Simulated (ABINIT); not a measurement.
Input of an ABINIT 10.8.3 (patched build) run:

run.abi

```
# Pseudopotentials
pp_dirpath "./"
pseudos "Hf.upf, Mo.upf, C.upf"

# Structure
acell 3.191423 3.191423 4.485164 Angstrom
rprim
     1.0000000000     0.0000000000     0.0000000000
     0.0000000000     1.0000000000     0.0000000000
     0.0000000000     0.0000000000     1.0000000000
ntypat 3
znucl 72 42 6
natom 4
typat 1 2 3 3
xred
    -0.0087240000     0.0011950000    -0.0093970000
     0.5070810000     0.4984390000     0.5054810000
     0.4902260000     0.4772470000     0.0101300000
     0.0113420000    -0.0063310000     0.4960390000
chkprim 0
chksymtnons 0
tolsym 1.0e-6

# Plane-wave basis
ecut 1115.666836 eV

# k points
kptopt 1
ngkpt 8 8 6
nshiftk 1
shiftk 0.0 0.0 0.0

# Exchange and correlation
ixc -116133

# Bands and occupations
nband 21
occopt 3
tsmear 0.00183747

# SCF cycle
nstep 100
tolvrs 1.0e-10

# Output
iomode 3
prtwf 0
prtden 0
prteig 0
prtebands 0
enunit 2
```

Potentials or basis: PseudoDojo NC SR PBEsol v0.4.1 standard.

Launch:

```sh
$ abinit run.abi > log 2>&1
```

**Question.** What does it give for the pressure?

**Answer.** -7.8 GPa.

**Question.** What does it give for the band gap on the k mesh?

**Answer.** None (metal or under the smearing width).

Stress tensor (GPa, compression positive):
```
 -6.42   0.02   0.14
  0.02  -6.49   0.08
  0.14   0.08 -10.54
```

Spin-orbit coupling is left out, which matters for the levels of Hf.

Cost: the PBEsol single point behind this (4 atoms in its input) took 23 min on one thread of Arm Neoverse V1. The host was shared with other jobs.
